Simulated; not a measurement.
# SiO2: the effect of functional

The system is SiO2.

```xyz
9
Lattice="3.9756 2.2953 2.6165 -3.9756 2.2953 2.6165 0.0000 -4.5906 2.6165" Properties=species:S:1:pos:R:3 pbc="T T T"
Si   -0.8574   -1.4851    3.9248
Si   -0.8574    1.4851    3.9248
Si    1.7148    0.0000    3.9248
O    -1.3237    2.2953    2.6165
O     2.6496   -0.0013    2.6165
O    -1.3259   -2.2940    2.6165
O     0.7574    1.3118    3.9248
O     0.7574   -1.3118    3.9248
O    -1.5148    0.0000    3.9248
```

The cell comes from a database or a generator and needn't be the stable form of this composition.

Alike in all runs:

```yaml
Program: an electronic-structure code
Task: band structure
Potentials_or_basis: all-electron LAPW, scalar-relativistic
Basis_error_allowed: 0.002 eV/atom
k_mesh: 5 × 5 × 5
Occupations: fermi-dirac, width 0.05 eV
Spin: no spin polarisation
```

Problem. One run gave: gap on the mesh 5.55 eV; pressure -1.4 GPa; largest force 0.15 eV/Å. Which functional did it use?
A. PBEsol
B. r2SCAN
C. LDA

Solution. C.

```tsv
functional	cutoff	gap on the mesh (eV)	pressure (GPa)	largest force (eV/Å)
LDA	514 eV (chosen from the basis error)	5.55	-1.4	0.15
PBEsol	513 eV (chosen from the basis error)	5.73	1.9	0.25
r2SCAN	513 eV (chosen from the basis error)	6.36	0.0	0.10
```

Wall times with 9 atoms in the input: PBEsol band structure, 49 s; r2SCAN band structure, 51 s; LDA band structure, 51 s. They ran on 8 threads of Intel Xeon Platinum 8488C (Sapphire Rapids). The times give a sense of scale, and aren't a controlled comparison. The hosts were shared, so the times are rough. The program was a development build.
